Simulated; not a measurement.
**From a trial cell to the properties of KLuS₂ (NaFeO2-type structure)**

**The experiment.** The Crystallography Open Database holds a measured cell of trigonal KLuS2 (space group R-3m) at 301 K (2014, doi:10.1107/S2052520613034574): a, c = 3.949, 21.871 Å, 24.61 Å³/atom.

The computed numbers are results of PBE, scalar-relativistic (no spin polarisation) in a plane-wave PAW code at 420 eV, Γ-centred 10×10×10 mesh, 0.05 eV Gaussian smearing. The datasets are the program's generated set soft_2.

The start was a prototype's sites filled with these elements; the Crystallography Open Database holds the compound in this structure.

The first cell, 1 % over the database's volume:

```xyz
4
Lattice="1.9922 1.1502 7.2326 -1.9922 1.1502 7.2326 0.0000 -2.3005 7.2326" Properties=species:S:1:pos:R:3 pbc="T T T"
K     0.0000    0.0000   10.8489
Lu    0.0000    0.0000    0.0000
S     0.0000    0.0000    5.7868
S     0.0000    0.0000   15.9111
```

The runs in order:

```tsv
run	level	k-mesh	kind	V (Å³/atom)	P (GPa)	E − E(final) (meV/atom)	gap on the mesh (eV)
1	PBE	10×10×10	cell and atoms relaxed	25.13	0.0	0.0	2.35
```

The cell is relaxed to zero pressure at this level.

The final structure (symmetry read at 0.01 Å). The structure is trigonal, space group R-3m (No. 166). The conventional cell has a = 3.974 Å, b = 3.974 Å, c = 22.049 Å, α = 90.00°, β = 90.00°, γ = 120.00°. K (site symmetry -3m) has 6 S at 3.19 Å as nearest neighbours. Lu (site symmetry -3m) has 6 S at 2.72 Å as nearest neighbours. Around S (site symmetry 3m) lie 3 Lu at 2.72 Å. (Shells end 15 % past the nearest neighbour.)

```json
{"atom": "K", "site": "3b", "symmetry": "-3m", "x": "0.6667", "y": "0.3333", "z": "0.8333"}
{"atom": "Lu", "site": "3a", "symmetry": "-3m", "x": "0.0000", "y": "0.0000", "z": "0.0000"}
{"atom": "S", "site": "6c", "symmetry": "3m", "x": "0.3333", "y": "0.6667", "z": "0.9338"}
```

- At the final geometry the gap, band path included, is 2.35 eV.
- The equation of state gives B0 = 45 GPa and B0′ = 4.5.
- Against the elements' standard states, run alike and uncorrected, the formation energy is -1.86 eV/atom.
- The runs in the table took roughly 2.1 core-minutes.

**Why it comes out so.**

Shannon's ionic radii give a check on the bond lengths: K⁺ with 6 neighbours 1.38 Å + S²⁻ 1.84 Å = 3.22 Å against a computed mean of 3.19 Å; Lu³⁺ with 6 neighbours 0.86 Å + S²⁻ 1.84 Å = 2.70 Å against a computed mean of 2.72 Å. Sums and bonds agree within 3 %, so ion sizes set the bond lengths.

**Against experiment.** PBE gives 3.974, 22.049 Å and 25.13 Å³/atom, +2.1 % in volume (+0.7 % in length) from the database's cell. PBE usually overestimates volumes by a few per cent. The static lattice also lacks zero-point motion and thermal expansion, roughly 1.1 to 2.8 % in volume at 301 K by Grüneisen's rule, γ·3k_BT/(B0·V0) with γ of 1 to 2.5, so its own overestimate is larger than the figure.

Semilocal functionals underestimate band gaps, commonly by a third or more. No spin–orbit coupling, a notable omission for heavy elements.

Hardware for the timed runs behind this: 2 threads of Arm Neoverse V1. The hosts were shared, and the program was a development build.
